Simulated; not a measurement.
# Cu3SbS4 (database structure): how the settings move a single-point run

How sensitive is a single-point run of Cu3SbS4 (database structure) to its settings? A reference run comes first, then four runs with altered input.

Computed with an electronic-structure code (reference: DFT r2SCAN, plane waves, PAW, scalar-relativistic, collinear spin, unless a step's input says otherwise).

## 1. The structure to begin with

It takes space group I-42m (No. 121, tetragonal). Conventional cell: a = 5.400 Å, b = 5.400 Å, c = 10.781 Å, α = 90.00°, β = 90.00°, γ = 90.00°. S (site symmetry m) is surrounded by 3 Cu at 2.31 to 2.34 Å and 1 Sb at 2.39 Å. Sb (site symmetry -42m) is surrounded by 4 S at 2.39 Å. Cu (site symmetry -4) has 4 S at 2.31 Å as nearest neighbours. Cu (site symmetry -42m) is surrounded by 4 S at 2.34 Å.

Structure file:

```
CELL_PARAMETERS angstrom
-2.69992 2.69992 5.39038
2.69992 -2.69992 5.39038
2.69992 2.69992 -5.39038
ATOMIC_POSITIONS crystal
S 0.61685 0.61685 0.49154
S 0.38315 0.87469 0.00000
S 0.12531 0.12531 0.50846
S 0.87469 0.38315 0.00000
Sb 0.00000 0.00000 0.00000
Cu 0.25000 0.75000 0.50000
Cu 0.75000 0.25000 0.50000
Cu 0.50000 0.50000 0.00000
```

## 2. Reference

The input, input.yaml:

```yaml
crystal:
  lattice:
    - [-2.69992217, 2.69992217, 5.39037901]
    - [2.69992217, -2.69992217, 5.39037901]
    - [2.69992217, 2.69992217, -5.39037901]
  atoms:
    - { symbol: S, position: [0.61685, 0.61685, 0.49154] }
    - { symbol: S, position: [0.38315, 0.87469, 0.0] }
    - { symbol: S, position: [0.12531, 0.12531, 0.50846] }
    - { symbol: S, position: [0.87469, 0.38315, 0.0] }
    - { symbol: Sb, position: [0.0, 0.0, 0.0] }
    - { symbol: Cu, position: [0.25, 0.75, 0.5] }
    - { symbol: Cu, position: [0.75, 0.25, 0.5] }
    - { symbol: Cu, position: [0.5, 0.5, 0.0] }
kpoints:
  mp_grid: { grid: [5, 5, 5], shift: [0, 0, 0] }
magnetization:
  spin_polarized: true
scf:
  occupations: { method: tetrahedron }
hamiltonian:
  pseudopotentials: { kind: paw }
  xc: r2scan
basis:
  ecutwfc: 500
output:
  forces: true
  stress: true
  eigenvalues: true
```

The run is started by

```sh
> dft run input.yaml --threads 1 --pin off --max-ram 2560MiB --backend cpu --events-out ev --progress --plain --runs-dir out
```

Standard output (excerpt; [...] marks lines left out):

```text
Warning: output.forces, output.stress, relax.cell or npt_langevin: where a Kohn–Sham band that disperses or a degenerate level is filled in part under the method tetrahedron, the forces or the stress that this run publishes need not agree with its energy (scf.occupations.method in the [...]
Warning: RAYON_NUM_THREADS=1 ignored (pool sized by the plan → 1); use --threads N
band count auto-derived: 59 (N_el = 96.0; filled up to band 48; 58 by the electrons, moments and atoms)
[...]
Pseudopotentials: kind: paw
Pseudopotential: S, paw, valence charge 6, recommended cutoff 500 eV (meta_gga), S.paw
Pseudopotential: Sb, paw, valence charge 15, recommended cutoff 500 eV (meta_gga), Sb.paw
Pseudopotential: Cu, paw, valence charge 19, recommended cutoff 500 eV (meta_gga), Cu.paw
Functional definition: r2SCAN
[...]
Crystal: 8 atoms, lattice volume = 157.174 Å³
Basis set: ecut = 500 eV, 3931 PW (Γ), exchange–correlation on 200×200×200 points (64 copies of the dense FFT grid, shifted against one another)
Bands: 59, of which v1, the nominal top of the filled ones, is band 48 counted from 1 (47 counted from 0)
Symmetry: 8 space group operations
Space group: I-42m (ITA 121), of the structure as read, at distance tolerance 5.4e-5 Å
k-points: 18 of 125 (time reversal used)
[...]
SCF iter   1: F=—  HF=-30018.926718 eV  |F-HF|=—  |Δ(HF+E_count)|=         —  Δρ=1.88e-2 (↑1.88e-2 ↓1.88e-2)  dr2=3.46e0  dr2_τ=1.11e-2  dr2_m=0.00e0  M=0.000 μB ∫|m|=0.000 μB  β_m=0.30  ethr=3.10e-3  ⟨swp⟩=6.3  Hψ=4167  notcnv=0  defer=9
[...]
spin=Collinear: Resta preconditioning applied to the charge; magnetization (m = ρ↑ − ρ↓) channel mixes plain (no charge-response kernel on spin).
[...]
SCF iter  14: F=-30018.519692 eV  HF=-30018.519692 eV  |F-HF|=2.82e-9  |Δ(HF+E_count)|=   9.52e-8  Δρ=1.93e-6 (↑1.93e-6 ↓1.93e-6)  dr2=2.38e-8  dr2_τ=1.29e-10  dr2_m=0.00e0  M=0.000 μB ∫|m|=0.000 μB  ethr=1.04e-10  ⟨swp⟩=5.2  Hψ=4240  notcnv=0
[...]
this state was not tested for a lower state beside it, because cold or Methfessel-Paxton smearing, or corrected tetrahedra, fill the levels in a way that the test cannot read (fill_not_monotonic; see scf.lower_state_search)
SCF converged after 14 iterations
Magnetization: 0.0000 μB (48.0000 up, 48.0000 down)
Absolute magnetization: 0.0000 μB (∫|ρ↑−ρ↓|)
Spin contamination: 0.0000 ħ² per cell (⟨S²⟩ above its minimum at these occupations)
Per-site moments (μB) at R_I (Å): [(0.0, 0.9540912452276956), (0.0, 0.9540912452276955), (0.0, 0.9540912452276955), (0.0, 0.9540912452276955), (0.0, 0.9849054784708877), (0.0, 0.9540912452276955), (0.0, 0.9540912452276955), (0.0, 0.9633611802603522)]
Free energy (F): -30018.519692 eV
[...]
E sigma→0 (E₀):  -30018.519692 eV
Fermi energy:    8.566693 eV
[...]
--- Forces (eV/Å), atoms counted from 1 ---
  atom   1  S     -0.33416565    -0.33416565    -0.31074097
  atom   2  S     -0.33416565     0.33416565     0.31074097
  atom   3  S      0.33416565     0.33416565    -0.31074097
  atom   4  S      0.33416565    -0.33416565     0.31074097
  atom   5  Sb     0.00000000    -0.00000000     0.00000000
  atom   6  Cu     0.00000000     0.00000000    -0.00000000
  atom   7  Cu     0.00000000     0.00000000     0.00000000
  atom   8  Cu     0.00000000    -0.00000000     0.00000000
[...]
--- Stress (GPa, compression-positive) ---
       -0.528557      -0.000000      -0.000000
       -0.000000      -0.528557       0.000000
       -0.000000       0.000000      -0.431035
  P = ⅓ Tr σ = -0.4960 GPa (-4.960 kbar)
--- Band table (eV; the first three rows and the last of 36) ---
[...]
```

Wall time 56 s (1 thread of Arm Neoverse V2, shared host); peak memory 1.1 GiB.

## 3. Changed: eigensolver.kind davidson

input.yaml: that of step 2 with these lines changed.

```diff
@@ -20,2 +20,3 @@
   occupations: { method: tetrahedron }
+  eigensolver: { kind: davidson }
 hamiltonian:
@@ -29 +30,5 @@
   eigenvalues: true
+  write_density: true
+  write_potential: true
+  elf: true
+  volumetric_format: npy
```

The run is started by

```sh
> dft run input.yaml --threads 1 --pin off --max-ram 2560MiB --backend cpu --events-out ev --progress --plain --runs-dir out
```

Standard output (excerpt; [...] marks lines left out):

```text
Warning: output.forces, output.stress, relax.cell or npt_langevin: where a Kohn–Sham band that disperses or a degenerate level is filled in part under the method tetrahedron, the forces or the stress that this run publishes need not agree with its energy (scf.occupations.method in the [...]
Warning: RAYON_NUM_THREADS=1 ignored (pool sized by the plan → 1); use --threads N
band count auto-derived: 59 (N_el = 96.0; filled up to band 48; 58 by the electrons, moments and atoms)
[...]
[... 5 set-up lines as earlier in the session ...]
[...]
davidson cushion auto → on  (no smearing: the cushion is to keep the highest requested band from converging to the state above it; pin scf.eigensolver.cushion to override)
Crystal: 8 atoms, lattice volume = 157.174 Å³
[...]
Spin contamination: 0.0000 ħ² per cell (⟨S²⟩ above its minimum at these occupations)
Per-site moments (μB) at R_I (Å): [(0.0, 0.9540912452276956), (0.0, 0.9540912452276955), (0.0, 0.9540912452276955), (0.0, 0.9540912452276955), (0.0, 0.9849054784708877), (0.0, 0.9540912452276955), (0.0, 0.9540912452276955), (0.0, 0.9633611802603522)]
Free energy (F): -30018.519692 eV
[...]
E sigma→0 (E₀):  -30018.519692 eV
Fermi energy:    8.566669 eV
[...]
--- Forces (eV/Å), atoms counted from 1 ---
  atom   1  S     -0.33413918    -0.33413918    -0.31071005
  atom   2  S     -0.33413918     0.33413918     0.31071005
  atom   3  S      0.33413918     0.33413918    -0.31071005
  atom   4  S      0.33413918    -0.33413918     0.31071005
  atom   5  Sb     0.00000000    -0.00000000     0.00000000
  atom   6  Cu     0.00000000     0.00000000    -0.00000000
  atom   7  Cu     0.00000000     0.00000000    -0.00000000
  atom   8  Cu     0.00000000     0.00000000     0.00000000
[...]
--- Stress (GPa, compression-positive) ---
       -0.528422      -0.000000      -0.000000
        0.000000      -0.528422       0.000000
       -0.000000       0.000000      -0.430890
  P = ⅓ Tr σ = -0.4959 GPa (-4.959 kbar)
--- Band table (eV; the first three rows and the last of 36) ---
[...]
```

Run time: 91 s. Hardware: 1 thread of Arm Neoverse V2, shared host; peak memory 1.1 GiB.

Energy and cycle count are those of the reference, so the change (solver) left the result and the number of cycles as they were.

## 4. Changing settings: hubbard.sites [{species: Cu, l: d, u_eff: 2.0}], hubbard.double_counting fll

input.yaml: that of step 2 with these lines changed.

```diff
@@ -23,2 +23,3 @@
   xc: r2scan
+  hubbard: { sites: [{ species: Cu, l: d, u_eff: 2.0 }], double_counting: fll }
 basis:
@@ -29 +30,5 @@
   eigenvalues: true
+  write_density: true
+  write_potential: true
+  elf: true
+  volumetric_format: npy
```

The run is started by

```sh
> dft run input.yaml --threads 1 --pin off --max-ram 2560MiB --backend cpu --events-out ev --progress --plain --runs-dir out
```

Standard output (excerpt; [...] marks lines left out):

```text
Warning: output.forces, output.stress, relax.cell or npt_langevin: where a Kohn–Sham band that disperses or a degenerate level is filled in part under the method tetrahedron, the forces or the stress that this run publishes need not agree with its energy (scf.occupations.method in the [...]
Warning: RAYON_NUM_THREADS=1 ignored (pool sized by the plan → 1); use --threads N
S: projections on atomic orbitals take those of the free atom [Ne] 3s2 3p4, of charge +0.00 (hamiltonian.pseudopotentials.projection_atoms); the dataset's partial waves leave at most 1.6e-7 of an orbital's norm unspanned inside its sphere
Sb: projections on atomic orbitals take those of the free atom [Kr] 4d10 5s2 5p3, of charge +0.00 (hamiltonian.pseudopotentials.projection_atoms); the dataset's partial waves leave at most 3.6e-6 of an orbital's norm unspanned inside its sphere
[...]
Per-site moments (μB) at R_I (Å): [(0.0, 0.9540912452276956), (0.0, 0.9540912452276955), (0.0, 0.9540912452276955), (0.0, 0.9540912452276955), (0.0, 0.9849054784708877), (0.0, 0.9540912452276955), (0.0, 0.9540912452276955), (0.0, 0.9633611802603522)]
Free energy (F): -30017.946022 eV
[...]
E sigma→0 (E₀):  -30017.946022 eV
Fermi energy:    8.268537 eV
[...]
--- Forces (eV/Å), atoms counted from 1 ---
  atom   1  S     -0.18482836    -0.18482836    -0.17180962
  atom   2  S     -0.18482836     0.18482836     0.17180962
  atom   3  S      0.18482836     0.18482836    -0.17180962
  atom   4  S      0.18482836    -0.18482836     0.17180962
  atom   5  Sb     0.00000000    -0.00000000     0.00000000
  atom   6  Cu     0.00000000     0.00000000     0.00000000
  atom   7  Cu     0.00000000     0.00000000     0.00000000
  atom   8  Cu     0.00000000    -0.00000000     0.00000000
[...]
--- Stress (GPa, compression-positive) ---
       -0.375678      -0.000000      -0.000000
       -0.000000      -0.375678       0.000000
       -0.000000       0.000000      -0.326420
  P = ⅓ Tr σ = -0.3593 GPa (-3.593 kbar)
--- Band table (eV; the first three rows and the last of 36) ---
[...]
Occupation matrices written to <dir>
```

It took 61 s on 1 thread of Arm Neoverse V2, shared host; peak memory 1.2 GiB.

Changing the Hubbard U moves the energy by +71.7 meV/atom, and the gap on the mesh goes from 0.04 to 0.27 eV and the largest force goes from 0.57 to 0.31 eV/Å. The U term adds an energy of its own, so the shift says nothing about which run is better. U shifts the shell's levels, filled ones down and empty ones up, which widens the gap here.

## 5. Variant: occupations.method gaussian, occupations.width 0.3, ecutwfc 200 eV

input.yaml: that of step 2 with these lines changed.

```diff
@@ -19,3 +19,3 @@
 scf:
-  occupations: { method: tetrahedron }
+  occupations: { method: gaussian, width: 0.3 }
 hamiltonian:
@@ -24,3 +24,3 @@
 basis:
-  ecutwfc: 500
+  ecutwfc: "200 eV"
 output:
```

The run is started by

```sh
> dft run input.yaml --threads 1 --pin off --max-ram 2560MiB --backend cpu --events-out ev --progress --plain --runs-dir out
```

Standard output (excerpt; [...] marks lines left out):

```text
Warning: basis.ecutwfc = 200 eV is below the records' recommended 500 eV, and the density's cutoff is lower with it unless basis.ecutrho_ratio is high enough to keep the records' density cutoff: compare with a run at a higher cutoff
Warning: RAYON_NUM_THREADS=1 ignored (pool sized by the plan → 1); use --threads N
[...]
[... 5 set-up lines as earlier in the session ...]
[...]
Crystal: 8 atoms, lattice volume = 157.174 Å³
Basis set: ecut = 200 eV, 1017 PW (Γ), exchange–correlation on 128×128×128 points (64 copies of the dense FFT grid, shifted against one another)
Bands: 58, of which v1, the nominal top of the filled ones, is band 48 counted from 1 (47 counted from 0)
[... 1 set-up line as earlier in the session ...]
[...]
Per-site moments (μB) at R_I (Å): [(0.0, 0.9540912452276956), (0.0, 0.9540912452276955), (0.0, 0.9540912452276955), (0.0, 0.9540912452276955), (0.0, 0.9849054784708877), (0.0, 0.9540912452276955), (0.0, 0.9540912452276955), (0.0, 0.9633611802603522)]
Free energy (F): -29961.984947 eV
[...]
E sigma→0 (E₀):  -29961.983483 eV
Entropy (-TS):   -0.002928 eV (-0.366 meV/atom)
Fermi energy:    8.070405 eV
[...]
--- Forces (eV/Å), atoms counted from 1 ---
  atom   1  S      0.04897031     0.04897031     0.04863800
  atom   2  S      0.04897031    -0.04897031    -0.04863800
  atom   3  S     -0.04897031    -0.04897031     0.04863800
  atom   4  S     -0.04897031     0.04897031    -0.04863800
  atom   5  Sb     0.00000000    -0.00000000     0.00000000
  atom   6  Cu     0.00000000     0.00000000     0.00000000
  atom   7  Cu     0.00000000     0.00000000    -0.00000000
  atom   8  Cu    -0.00000000    -0.00000000     0.00000000
[...]
--- Stress (GPa, compression-positive) ---
       -1.030295      -0.000000       0.000000
       -0.000000      -1.030295       0.000000
        0.000000       0.000000      -1.167753
  P = ⅓ Tr σ = -1.0761 GPa (-10.761 kbar)
--- Band table (eV; the first three rows and the last of 36) ---
[...]
```

It took 20 s on 1 thread of Arm Neoverse V2, shared host; peak memory 0.48 GiB.

Changing the smearing and cutoff moves the energy by +7.07 eV/atom (σ→0 values), and the pressure goes from -0.5 to -1.1 GPa, the gap on the mesh goes from 0.04 to 0.67 eV and the largest force goes from 0.57 to 0.08 eV/Å. More than one kind of setting changed, and this run alone doesn't tell their shares apart. The log warns that the cutoff is under what these potentials recommend, so the shift holds truncation error. Cost: 20 s against 56 s. These settings are too coarse to quote as the system's properties.

## 6. A further run, with the input changed

input.yaml: that of step 2 with these lines changed.

```diff
@@ -20,2 +20,3 @@
   occupations: { method: tetrahedron }
+  max_iter: 75
 hamiltonian:
@@ -29 +30,2 @@
   eigenvalues: true
+total_charge: 10
```

The run is started by

```sh
> dft run input.yaml --threads 1 --pin off --max-ram 2560MiB --backend cpu --events-out ev --progress --plain --runs-dir out
```

Standard output (excerpt; [...] marks lines left out):

```text
Warning: output.forces, output.stress, relax.cell or npt_langevin: where a Kohn–Sham band that disperses or a degenerate level is filled in part under the method tetrahedron, the forces or the stress that this run publishes need not agree with its energy (scf.occupations.method in the [...]
Warning: RAYON_NUM_THREADS=1 ignored (pool sized by the plan → 1); use --threads N
band count auto-derived: 53 (N_el = 86.0; filled up to band 43; 52 by the electrons, moments and atoms)
[...]
[... 5 set-up lines as earlier in the session ...]
[...]
Crystal: 8 atoms, lattice volume = 157.174 Å³
Basis set: ecut = 500 eV, 3931 PW (Γ), exchange–correlation on 200×200×200 points (64 copies of the dense FFT grid, shifted against one another)
[...]
Per-site moments (μB) at R_I (Å): [(0.0, 0.9540912452276956), (0.0, 0.9540912452276955), (0.0, 0.9540912452276955), (0.0, 0.9540912452276955), (0.0, 0.9849054784708877), (0.0, 0.9540912452276955), (0.0, 0.9540912452276955), (0.0, 0.9633611802603522)]
Free energy (F): -30084.120948 eV
[...]
E sigma→0 (E₀):  -30084.120948 eV
Entropy (-TS):   -0.003045 eV (-0.381 meV/atom)
Fermi energy:    5.029782 eV
[...]
--- Forces (eV/Å), atoms counted from 1 ---
  atom   1  S     -1.18025209    -1.18025209    -1.08956282
  atom   2  S     -1.18025209     1.18025209     1.08956282
  atom   3  S      1.18025209     1.18025209    -1.08956282
  atom   4  S      1.18025209    -1.18025209     1.08956282
  atom   5  Sb    -0.00000000    -0.00000000     0.00000000
  atom   6  Cu     0.00000000    -0.00000000    -0.00000000
  atom   7  Cu    -0.00000000    -0.00000000     0.00000000
  atom   8  Cu     0.00000000    -0.00000000     0.00000000
[...]
--- Stress (GPa, compression-positive) ---
       -0.448508       0.000000       0.000000
       -0.000000      -0.448508      -0.000000
        0.000000      -0.000000      -0.543317
  P = ⅓ Tr σ = -0.4801 GPa (-4.801 kbar)
--- Band table (eV; the first three rows and the last of 36) ---
[...]
```

Wall time 2.7 min (1 thread of Arm Neoverse V2, shared host); peak memory 1 GiB.

## 7. A look at that input

This run ends as converged, with warnings (band table not solved further, no starting moments, stability check not made). Its log warns: «output.forces, output.stress, relax.cell or npt_langevin: where a Kohn–Sham band that disperses or a degenerate level is filled in part under the method tetrahedron ...»

In the input, total_charge is 10. With this charge the calculation describes a differently charged system.

The way back: delete total_charge (the default then holds).

A change of charge puts the total energy on another scale; the Fermi level moves into a band, so no gap parts filled from empty levels (it was 0.04 eV) and the largest force goes from 0.57 to 1.99 eV/Å. A charged periodic cell is neutralised by a uniform background, so its energy and pressure also depend on the cell's size. Cost: 43 SCF cycles against 14, 2.7 min against 56 s.

## 8. Side by side

```
                                                                            run     ending                                         energy change  pressure (GPa)  gap (eV)  force (eV/Å)  cycles     time
                                                                      reference  converged                                                     0            -0.5      0.04          0.57      14     56 s
                                                   1: eigensolver.kind davidson  converged                                          0.0 meV/atom            -0.5      0.04          0.57      14     91 s
2: hubbard.sites [{species: Cu, l: d, u_eff: 2.0}], hubbard.double_counting fll  converged  +71.7 meV/atom (U changed: no physical gain or loss)            -0.4      0.27          0.31      14     61 s
          3: occupations.method gaussian, occupations.width 0.3, ecutwfc 200 eV  converged                                   +7.07 eV/atom (σ→0)            -1.1      0.67          0.08      14     20 s
                                                             4: total_charge 10  converged                                        not comparable            -0.5      0.00          1.99      43  2.7 min
```

Times don't compare one to one where runs were asked for different outputs or read a saved state (see the inputs); cycles may leave out searches for a lower state.

Residual by cycle in the longest SCF loop of each run; runs are numbered as in the table. The quantity is the density residual dr2, in eV.

```
cycle  reference   run 1    run 2   run 3    run 4
    1       3.46    3.45     4.14    8.42      437
    5      0.519   0.527    0.247   0.148      350
    9    0.00155  4.1e-4  0.00192  4.6e-4     1.64
   12     8.1e-6  3.4e-5   1.2e-5  2.8e-7       39
   16          -       -        -       -     4.09
   20          -       -        -       -       14
   24          -       -        -       -    0.208
   28          -       -        -       -   0.0993
   32          -       -        -       -  0.00193
   35          -       -        -       -   4.6e-4
   39          -       -        -       -   1.6e-5
   43          -       -        -       -   3.9e-8
```

What this shows: Run 3 ran under the cutoff that the potentials recommend, as the log warns, so basis error is mixed into its values. A changed U is a change of model: its shifts are not errors of convergence.

The reference has limits of its own: its mesh is coarse for a cell with so small a gap or none.
